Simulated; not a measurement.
Crystal: LiAg.

```
CELL_PARAMETERS angstrom
3.16800 0.00000 0.00000
0.00000 3.16800 0.00000
0.00000 0.00000 3.16800
ATOMIC_POSITIONS crystal
Ag 0.50000 0.50000 0.50000
Li 0.00000 0.00000 0.00000
```

```yaml
Program: an electronic-structure code
Task: relaxation of cell and atoms
Functional: RPBE
Dispersion: D4
Potentials_or_basis: all-electron LAPW, scalar-relativistic
Basis_error_allowed: 0.001 eV/atom
k_mesh: 8 × 8 × 8
Occupations: fermi-dirac, width 0.05 eV
Spin: no spin polarisation
```

At the start: volume 15.90 Å³/atom.

**Question.** How do energy, volume and symmetry change on relaxing?

**Answer.** Over 4 steps the energy falls by 3.4 meV/atom and the volume is 15.29 Å³/atom (-3.8 %); space group Pm-3m (No. 221, to 0.05 Å).

The path:
```tsv
step	energy change (eV)	largest force (eV/Å)	volume (Å³)
1	0.0000	0.0000	31.79
2	-0.0067	0.0000	30.42
3	-0.0068	0.0000	30.59
4	-0.0068	0.0000	30.59
```

Final structure:
```xyz
2
Lattice="3.1274 0.0000 0.0000 0.0000 3.1274 0.0000 0.0000 0.0000 3.1274" Properties=species:S:1:pos:R:3 pbc="T T T"
Ag    1.5637    1.5637    1.5637
Li    0.0000    0.0000    0.0000
```

The RPBE+D4 cell relaxation behind this (2 atoms in its input) took 13 s of wall time on one thread of Arm Neoverse V1, with a peak memory of 0.26 GiB. The command was `dft run input.yaml --threads 1 --pin off --max-ram 3072MiB --backend cpu --events-out ev --progress --plain --runs-dir out`. The host was shared with other jobs. The program was a development build.
